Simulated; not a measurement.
# CaF2 (Fluorite) (Fm-3m): notebook

One crystal, CaF2 (Fluorite), is run at these levels: PBEsol; tasks: single point, equation of state.

Everything below comes from runs of the program. Logs are shortened: lines on timing, memory, paths and dates and some standing lists are left out, and cuts for length are marked.

### Step 1. The structure

The structure is cubic, space group Fm-3m (No. 225). The conventional cell has a = 5.462 Å, b = 5.462 Å, c = 5.462 Å, α = 90.00°, β = 90.00°, γ = 90.00°. Ca (site symmetry m-3m) is surrounded by 8 F at 2.37 Å. Around F (site symmetry -43m) lie 4 Ca at 2.37 Å.

### Step 2. Single point, PBEsol, 12.76 Å³/atom (volume scaled by 0.94)

input.yaml reads:

```yaml
crystal:
  lattice:
    - [0.0, 2.6752496629, 2.6752496629]
    - [2.6752496629, 0.0, 2.6752496629]
    - [2.6752496629, 2.6752496629, 0.0]
  atoms:
    - { symbol: Ca, position: [0.0, 0.0, 0.0] }
    - { symbol: F, position: [0.75, 0.75, 0.75] }
    - { symbol: F, position: [0.25, 0.25, 0.25] }
kpoints:
  mp_grid: { grid: [8, 8, 8] }
scf:
  occupations: { method: fermi_dirac, width: 0.05 }
hamiltonian:
  xc: pbesol
  pseudopotentials: { kind: all_electron, lapw: { basis_error: 0.002 } }
output:
  forces: true
  stress: true
  eigenvalues: true
```

Potentials or basis: all-electron LAPW, scalar-relativistic.

On the command line:

```console
$ dft run input.yaml --threads 2 --pin off --max-ram 6144MiB --backend cpu --events-out ev --progress --plain --runs-dir out
```

Log:

```text
Warning: RAYON_NUM_THREADS=2 ignored (pool sized by the plan → 2); use --threads N
LAPW: plane waves up to 8.095 Å⁻¹, error target 2.0e-3 eV per atom; small_component_spin mean_spin; F in spheres of 1.129 Å, 7 of its electrons in bands, Dirac shells []; Ca in spheres of 1.188 Å, 18 of its electrons in bands, Dirac shells [] (how accurate: hamiltonian.pseudopotentials.lapw.basis_error, Limitations)
Engine: dft, aarch64-unknown-linux-gnu
Pseudopotentials: kind: all_electron
Pseudopotential: Ca, LAPW, valence charge 18, lapw/all_electron/scalar/gaussian/Ca, Koelling and Harmon's equation, gaussian nucleus
Pseudopotential: F, LAPW, valence charge 7, lapw/all_electron/scalar/gaussian/F, Koelling and Harmon's equation, gaussian nucleus
Functional definition: PBEsol
  exchange = pbesol_x
  correlation = pbesol_c
Crystal: 3 atoms, lattice volume = 38.293 Å³
Basis set: ecut = 249.64068996785812 eV, 331 PW (Γ), exchange–correlation at level 2
Bands: 20, of which v1, the nominal top of the filled ones, is band 16 counted from 1 (15 counted from 0)
Symmetry: 48 space group operations
Space group: Fm-3m (ITA 225), of the structure as read, at distance tolerance 3.4e-5 Å
k-points: 29 of 512
Non-local potential: Ca, projectors of the file, none
Non-local potential: F, projectors of the file, none
Initial density: superposition of atomic densities (chi_scale 0.1, normalization cell, long waves kept (reshape's long-wave potential 0.00 eV rms))
Initial wavefunctions: plane waves of lowest kinetic energy (no species holds an atomic orbital)
Functional: x = pbesol(κ = 0.804, μ = 0.12345679012345678), c = pbesol(β = 0.046)
iter 1 solved again at ethr=3.28e-3 eV; its pass at ethr=1.00e-1 eV (dr2=1.05e0 eV) is discarded
SCF iter   1: F=—  HF=-23920.459290 eV  |F-HF|=—  |Δ(HF+E_count)|=         —  Δρ=4.84e-2  dr2=1.05e0  ethr=3.28e-3  ⟨swp⟩=2.0  Hψ=3770  notcnv=0
preconditioner: auto → none  [insulator: Δε(μ)=9.048 eV  Ē_g=19.838 eV  σ=0.050 eV  W_gap=1.00  n_scr=14 (ndim 8)  ℏωp=28.1 eV  f_vac=0.000  D(μ)=0.00/eV (n_scr^D=0)  ε∞_Penn≈3.0]
iter 2 solved again at ethr=1.69e-4 eV; its pass at ethr=3.28e-3 eV (dr2=5.40e-2 eV) is discarded
SCF iter   2: F=—  HF=-23919.550529 eV  |F-HF|=—  |Δ(HF+E_count)|=   9.09e-1  Δρ=9.49e-3  dr2=5.40e-2  ethr=1.69e-4  ⟨swp⟩=2.0  Hψ=3293  notcnv=0
SCF iter   3: F=—  HF=-23919.337166 eV  |F-HF|=—  |Δ(HF+E_count)|=   2.13e-1  Δρ=1.04e-2  dr2=5.35e-2  ethr=1.69e-4  ⟨swp⟩=3.0  Hψ=2081  notcnv=0
SCF iter   4: F=—  HF=-23919.348201 eV  |F-HF|=—  |Δ(HF+E_count)|=   1.10e-2  Δρ=1.12e-3  dr2=7.51e-4  ethr=1.67e-4  ⟨swp⟩=2.0  Hψ=1828  notcnv=0
SCF iter   5: F=—  HF=-23919.348892 eV  |F-HF|=—  |Δ(HF+E_count)|=   6.91e-4  Δρ=2.65e-4  dr2=4.35e-5  ethr=2.35e-6  ⟨swp⟩=2.9  Hψ=1856  notcnv=0
SCF iter   6: F=—  HF=-23919.349040 eV  |F-HF|=—  |Δ(HF+E_count)|=   1.47e-4  Δρ=8.27e-5  dr2=3.89e-6  ethr=1.36e-7  ⟨swp⟩=3.0  Hψ=1906  notcnv=0
SCF iter   7: F=—  HF=-23919.349036 eV  |F-HF|=—  |Δ(HF+E_count)|=   3.43e-6  Δρ=2.30e-5  dr2=2.90e-7  ethr=1.22e-8  ⟨swp⟩=2.0  Hψ=1769  notcnv=0
SCF iter   8: F=-23919.349036 eV  HF=-23919.349036 eV  |F-HF|=4.60e-9  |Δ(HF+E_count)|=   2.56e-7  Δρ=2.18e-6  dr2=2.51e-9  ethr=9.08e-10  ⟨swp⟩=2.0  Hψ=1769  notcnv=0
SCF 1 converged in 8 iterations: F = -23919.349036 eV  dr2 = 2.51e-9
SCF converged after 8 iterations
Free energy (F): -23919.349036 eV
Harris-Foulkes:  -23919.349036 eV  (|F-HF|=4.60e-9)
Internal energy: -23919.349036 eV  (E = F + TS)
E sigma→0 (E₀):  -23919.349036 eV
Fermi energy:    7.960643 eV
--- Per-component energies (eV) ---
  E_band       = -2870.558207
  E_kinetic    = 24056.149036
  E_xc         = -1514.073835
  E_electrostatic = -46461.424237  (all electrons and nuclei)
  E_smearing   = -0.000000  (= −TS)
  E_closure    = 0.000000  (closes the sum)
  E_atoms      = -23901.477175  (free atoms, spherical and without spin; not in F)
  Σ components = -23919.349036   (vs F -23919.349036, Δ=0.00e0)
  Basis errors (estimates in eV, not in F): energy 8.1e-4 per atom: plane waves 7.9e-4 (4.4e-4 summed), levels above the bands 1.4e-65, relativity 1.8e-7, radial functions 2.2e-5, core shells 1.4e-8; eigenvalues (radial functions only) 7.9e-6; not estimated: angular momenta, meshes, grids; target (lapw.basis_error) 2.0e-3; muffin-tin radii F 1.129 Å, Ca 1.188 Å
--- Forces (eV/Å), atoms counted from 1 ---
  atom   1  Ca    -0.00000000     0.00000000     0.00000000
  atom   2  F     -0.00000000     0.00000000     0.00000000
  atom   3  F      0.00000000    -0.00000000     0.00000000
  max |Σ_I F_I| component: 1.02e-30 eV/Å
--- Stress (GPa, compression-positive) ---
        3.679002      -0.000000       0.000000
       -0.000000       3.679002       0.000000
        0.000000       0.000000       3.679002
  P = ⅓ Tr σ = 3.6790 GPa (36.790 kbar)
--- Band table (eV; the first three rows and the last of 29) ---
  k-point 0: bands = ["-397.7639", "-318.4600", "-318.4600", "-318.4600", "-31.3687", "-15.8114", "-14.9266", "-12.3895", "-12.3895", "-12.3895", "1.8165", "1.8165", "1.8165", "3.8921", "3.8921", "3.8921", "11.6289", "13.5185", "13.5185", "15.8820"]
  k-point 1: bands = ["-397.7639", "-318.4600", "-318.4600", "-318.4600", "-31.3615", "-15.8590", "-14.9740", "-12.3979", "-12.3979", "-12.3116", "1.8956", "1.8956", "1.9667", "3.6939", "3.8131", "3.8131", "12.0446", "13.5592", "13.5592", "15.7140"]
  k-point 2: bands = ["-397.7639", "-318.4600", "-318.4600", "-318.4600", "-31.3442", "-15.9412", "-15.1257", "-12.4180", "-12.4180", "-12.1133", "2.1016", "2.1016", "2.3217", "3.2804", "3.6147", "3.6147", "12.9647", "13.6540", "13.6540", "15.4450"]
  k-point 28: bands = ["-397.7639", "-318.4600", "-318.4600", "-318.4600", "-31.3033", "-15.8103", "-15.8103", "-12.5354", "-12.0045", "-12.0045", "1.7058", "1.8562", "3.0395", "3.0395", "3.8465", "4.0593", "12.7035", "14.1903", "14.4363", "14.4363"]
```

It took 3 s on 2 threads of Arm Neoverse V2, shared host; peak memory 0.28 GiB.

Results:

```
Free energy            : -23919.3490 eV
Pressure               : 3.7 GPa
Band gap on the k mesh : 7.47 eV, indirect (least direct gap 7.74 eV)
```

### Step 3. Single point, PBEsol, 13.04 Å³/atom (volume scaled by 0.96)

input.yaml: that of step 2 with these lines changed.

```diff
@@ -2,5 +2,5 @@
   lattice:
-    - [0.0, 2.6752496629, 2.6752496629]
-    - [2.6752496629, 0.0, 2.6752496629]
-    - [2.6752496629, 2.6752496629, 0.0]
+    - [0.0, 2.69409007, 2.69409007]
+    - [2.69409007, 0.0, 2.69409007]
+    - [2.69409007, 2.69409007, 0.0]
   atoms:
```

Potentials or basis: all-electron LAPW, scalar-relativistic.

On the command line:

```console
$ dft run input.yaml --threads 2 --pin off --max-ram 6144MiB --backend cpu --events-out ev --progress --plain --runs-dir out
```

Run time: 3 s. Hardware: 2 threads of Arm Neoverse V2, shared host; peak memory 0.28 GiB.

Results (log left out):

```yaml
Free_energy: -23919.3624 eV
Pressure: 1.6 GPa
Band_gap_on_the_k_mesh: 7.34 eV, indirect (least direct gap 7.61 eV)
```

### Step 4. Single point, PBEsol, 13.31 Å³/atom (volume scaled by 0.98)

input.yaml: that of step 3 with these lines changed.

```diff
@@ -2,5 +2,5 @@
   lattice:
-    - [0.0, 2.69409007, 2.69409007]
-    - [2.69409007, 0.0, 2.69409007]
-    - [2.69409007, 2.69409007, 0.0]
+    - [0.0, 2.7126705887, 2.7126705887]
+    - [2.7126705887, 0.0, 2.7126705887]
+    - [2.7126705887, 2.7126705887, 0.0]
   atoms:
```

On the command line:

```console
$ dft run input.yaml --threads 2 --pin off --max-ram 6144MiB --backend cpu --events-out ev --progress --plain --runs-dir out
```

Run time: 2.9 s. Hardware: 2 threads of Arm Neoverse V2, shared host; peak memory 0.27 GiB.

Results (log left out):

```yaml
Free_energy: -23919.3659 eV
Pressure: -0.2 GPa
Band_gap_on_the_k_mesh: 7.22 eV, indirect (least direct gap 7.48 eV)
```

### Step 5. Single point, PBEsol, 13.58 Å³/atom

input.yaml: that of step 4 with these lines changed.

```diff
@@ -2,5 +2,5 @@
   lattice:
-    - [0.0, 2.7126705887, 2.7126705887]
-    - [2.7126705887, 0.0, 2.7126705887]
-    - [2.7126705887, 2.7126705887, 0.0]
+    - [0.0, 2.731, 2.731]
+    - [2.731, 0.0, 2.731]
+    - [2.731, 2.731, 0.0]
   atoms:
```

On the command line:

```console
$ dft run input.yaml --threads 2 --pin off --max-ram 6144MiB --backend cpu --events-out ev --progress --plain --runs-dir out
```

Run time: 2.9 s. Hardware: 2 threads of Arm Neoverse V2, shared host; peak memory 0.27 GiB.

Results (log left out):

| Property | Result |
| --- | --- |
| Free energy | -23919.3604 eV |
| Pressure | -1.9 GPa |
| Band gap on the k mesh | 7.11 eV, indirect (least direct gap 7.36 eV) |

### Step 6. Single point, PBEsol, 13.85 Å³/atom (volume scaled by 1.02)

input.yaml: that of step 5 with these lines changed.

```diff
@@ -2,5 +2,5 @@
   lattice:
-    - [0.0, 2.731, 2.731]
-    - [2.731, 0.0, 2.731]
-    - [2.731, 2.731, 0.0]
+    - [0.0, 2.7490866198, 2.7490866198]
+    - [2.7490866198, 0.0, 2.7490866198]
+    - [2.7490866198, 2.7490866198, 0.0]
   atoms:
```

Potentials or basis: all-electron LAPW, scalar-relativistic.

On the command line:

```console
$ dft run input.yaml --threads 2 --pin off --max-ram 6144MiB --backend cpu --events-out ev --progress --plain --runs-dir out
```

Run time: 2.9 s. Hardware: 2 threads of Arm Neoverse V2, shared host; peak memory 0.27 GiB.

Results (log left out):

| Item | Value |
| --- | --- |
| Free energy | -23919.3471 eV |
| Pressure | -3.4 GPa |
| Band gap on the k mesh | 6.99 eV, indirect (least direct gap 7.25 eV) |

### Step 7. Single point, PBEsol, 14.12 Å³/atom (volume scaled by 1.04)

input.yaml: that of step 6 with these lines changed.

```diff
@@ -2,5 +2,5 @@
   lattice:
-    - [0.0, 2.7490866198, 2.7490866198]
-    - [2.7490866198, 0.0, 2.7490866198]
-    - [2.7490866198, 2.7490866198, 0.0]
+    - [0.0, 2.7669383318, 2.7669383318]
+    - [2.7669383318, 0.0, 2.7669383318]
+    - [2.7669383318, 2.7669383318, 0.0]
   atoms:
```

On the command line:

```console
$ dft run input.yaml --threads 2 --pin off --max-ram 6144MiB --backend cpu --events-out ev --progress --plain --runs-dir out
```

Wall time 2.9 s (2 threads of Arm Neoverse V2, shared host); peak memory 0.27 GiB.

Results (log left out):

| Property | Result |
| --- | --- |
| Free energy | -23919.3266 eV |
| Pressure | -4.7 GPa |
| Band gap on the k mesh | 6.88 eV, indirect (least direct gap 7.14 eV) |

### Step 8. Single point, PBEsol, 14.39 Å³/atom (volume scaled by 1.06)

input.yaml: that of step 7 with these lines changed.

```diff
@@ -2,5 +2,5 @@
   lattice:
-    - [0.0, 2.7669383318, 2.7669383318]
-    - [2.7669383318, 0.0, 2.7669383318]
-    - [2.7669383318, 2.7669383318, 0.0]
+    - [0.0, 2.784562618, 2.784562618]
+    - [2.784562618, 0.0, 2.784562618]
+    - [2.784562618, 2.784562618, 0.0]
   atoms:
```

On the command line:

```console
$ dft run input.yaml --threads 2 --pin off --max-ram 6144MiB --backend cpu --events-out ev --progress --plain --runs-dir out
```

Wall time 2.9 s (2 threads of Arm Neoverse V2, shared host); peak memory 0.27 GiB.

Results (log left out):

```yaml
Free_energy: -23919.2999 eV
Pressure: -5.8 GPa
Band_gap_on_the_k_mesh: 6.78 eV, indirect (least direct gap 7.03 eV)
```

### Step 9. Equation of state, PBEsol

Potentials or basis: all-electron LAPW, scalar-relativistic.

No new run: the results of the series are fitted here.

Results:

| Quantity | Value |
| --- | --- |
| Equilibrium volume | 13.27 Å³/atom |
| Bulk modulus | 87 GPa |
| Pressure derivative of the bulk modulus | 4.6 |

Energy against volume, from the lowest point:
```
volume (Å³/atom)  energy (meV/atom)
          12.764               5.62
          13.036               1.17
          13.308               0.00
          13.579               1.82
          13.851               6.28
          14.122              13.09
          14.394              22.01
```

### Step 10. The reference run

An earlier run on the cell as given: functional PBE; potentials or basis all-electron LAPW, scalar-relativistic; cutoff 260 eV (chosen from the basis error); basis error allowed 0.001 eV/atom; k mesh 8 × 8 × 8; occupations fermi-dirac, width 0.05 eV; no spin polarisation.

- Pressure: 2.2 GPa
- Band gap on the k mesh: 7.29 eV, indirect (least direct gap 7.55 eV)
- Loewdin charges: Ca +1.73; F -0.77 e
